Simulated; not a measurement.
GaP with sulfur replacing P — gradients around a point defect

Defect: sulfur replacing P, cell charge +1, 54 atoms; a supercell of GaP (zinc blende type, F-43m) built from a COD entry, with all atoms left at the host's positions.

Space group F-43m (No. 216); a = 16.3515 Å.

| site | Wyckoff | site symmetry | x | y | z |
| --- | --- | --- | --- | --- | --- |
| Ga1 | 16e | .3m | 0.4167 | 0.0833 | 0.4167 |
| Ga3 | 24g | 2.mm | 0.7500 | 0.0833 | 0.7500 |
| Ga5 | 48h | ..m | 0.7500 | 0.9167 | 0.5833 |
| Ga14 | 4d | -43m | 0.7500 | 0.7500 | 0.7500 |
| Ga18 | 16e | .3m | 0.0833 | 0.5833 | 0.9167 |
| S | 4a | -43m | 0.5000 | 0.0000 | 0.5000 |
| P29 | 48h | ..m | 0.6667 | 0.0000 | 0.6667 |
| P32 | 16e | .3m | 0.8333 | 0.8333 | 0.6667 |
| P36 | 16e | .3m | 0.1667 | 0.6667 | 0.8333 |
| P42 | 24f | 2.mm | 0.0000 | 0.6667 | 0.0000 |

One atom of each set is listed; the run and its k-mesh use a cell of 54 atoms with edges of 11.56, 11.56, 11.56 Å.

The numbers come from a DFT calculation (PBE, plane waves and PAW, scalar-relativistic, 420 eV cutoff, Γ-centred 2×2×2 k-points, Fermi–Dirac smearing 0.01 eV, cell charge +1).

C_Q = eQV_zz/h, which is 24.18 MHz for Q = 1 b and V_zz = 10²¹ V/m²; η = (V_xx − V_yy)/V_zz.

Moments used: Q(33S) = -69.40 mb; Q(69Ga) = 171.0 mb. A dash for C_Q marks nuclei without such a moment.

**Question.** What gradients do the nuclei at and around the defect feel?

**Answer.** The run is not spin-polarised.

| site | atoms alike | distance (Å) | V_zz (10²¹ V/m²) | η | C_Q (MHz) |
| --- | --- | --- | --- | --- | --- |
| S | 1 | 0.00 | 0.00 | – | 0 |
| Ga1 | 4 | 2.36 | 8.49 | 0.00 | 35.1 |
| P29 | 12 | 3.85 | 1.43 | 0.19 | – |
| Ga5 | 12 | 4.52 | -0.42 | 0.89 | -1.72 |
| P42 | 6 | 5.45 | -0.13 | 0.43 | – |
| Ga3 | 6 | 5.94 | -0.81 | 0.59 | -3.35 |
| P32 | 4 | 6.68 | -0.28 | 0.00 | – |
| Ga14 | 1 | 7.08 | 0.00 | – | 0 |

The nearest sites are listed, then the nearest (where missing) and the farthest of each element: 8 of 10 sites, with |V_zz| up to 0.32 on the others.

In the pure host every site is cubic and has no gradient, so all of these come from the defect and its images.

The impurity has 4 Ga at 2.36 Å.

The defect repeats with the cell of 54 atoms, so it feels its images. Ga3, P32 and Ga14 lie about as near to a second image as to the first, so V_zz and η there (zeros too) aren't those beside a lone defect. A uniform background compensates the cell's charge. The neighbours have not yet relaxed around the defect (largest force 0.97 eV/Å), and relaxing can change the values around it severalfold. Where η is near 1 the sign of V_zz means little.

Timing: a run of the calculation behind this (54 atoms in its input) needed 45 s on 4 threads of Arm Neoverse V1, with a peak memory of 4.7 GiB. Launch command: `dft run input.yaml --threads 4 --pin off --max-ram 8192MiB --backend cpu --events-out ev --progress --plain --runs-dir out`. The machine was shared with other jobs. The program was a development build.
